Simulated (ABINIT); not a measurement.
Set up this calculation in ABINIT 10.8.3 (patched build), as the native input.

| Item | Value |
| --- | --- |
| Task | equation of state |
| Functional | r2SCAN |
| Potentials or basis | JTH PAW PBE v2.0 |
| Cutoff | 626 eV |
| k mesh | 8 × 8 × 8 |
| Occupations | fermi-dirac, width 0.05 eV |
| Spin | no spin polarisation |
| Fine-grid cutoff | 1224.51 eV |

Crystal: BeTe.

```
CELL_PARAMETERS angstrom
0.00000 2.77000 2.77000
2.77000 0.00000 2.77000
2.77000 2.77000 0.00000
ATOMIC_POSITIONS crystal
Te 0.75000 0.75000 0.75000
Be 0.00000 0.00000 0.00000
```

One way to write it, as run:

run.abi

```
# Datasets: one volume each
ndtset 7
getwfk -1
scalecart1 3*0.9795861087
scalecart2 3*0.9864848297
scalecart3 3*0.9932883884
scalecart4 3*1.0000000000
scalecart5 3*1.0066227096
scalecart6 3*1.0131594038
scalecart7 3*1.0196128224

# Pseudopotentials
pp_dirpath "./"
pseudos "Te.GGA_PBE-JTH.xml, Be.GGA_PBE-JTH.xml"

# Structure
acell 7.4027593915 7.4027593915 7.4027593915
rprim
     0.0000000000     0.7071067812     0.7071067812
     0.7071067812     0.0000000000     0.7071067812
     0.7071067812     0.7071067812     0.0000000000
ntypat 2
znucl 52 4
natom 2
typat 1 2
xred
     0.7500000000     0.7500000000     0.7500000000
     0.0000000000     0.0000000000     0.0000000000

# Plane-wave basis
ecut 625.861884 eV
pawecutdg 45.0

# k points
kptopt 1
ngkpt 8 8 8
nshiftk 1
shiftk 0.0 0.0 0.0

# Exchange and correlation
ixc -497498
usekden 1
pawxcdev 0

# Bands and occupations
nband 9
occopt 3
tsmear 0.05 eV

# SCF cycle
nstep 100
tolvrs 1.0e-7

# Output
iomode 3
prtwf 1
prtden 0
prteig 0
prtebands 0
enunit 1
```

Potentials or basis: JTH PAW PBE v2.0.

Command:

```bash
$ abinit run.abi > log 2>&1
```

It gave:

The equilibrium volume is 22.68 Å³/atom (rough: see the caveat) and the bulk modulus is 61 GPa (rough).

Caveat: pressures at fixed basis lie under the slope of the energies; the minimum lies near or beyond the end of the volumes run; the PAW data sets were made with another functional, which shifts forces and pressure a little.

Run time: 4.1 min on 1 thread of Arm Neoverse V1 (shared host), peak memory 0.18 GiB.
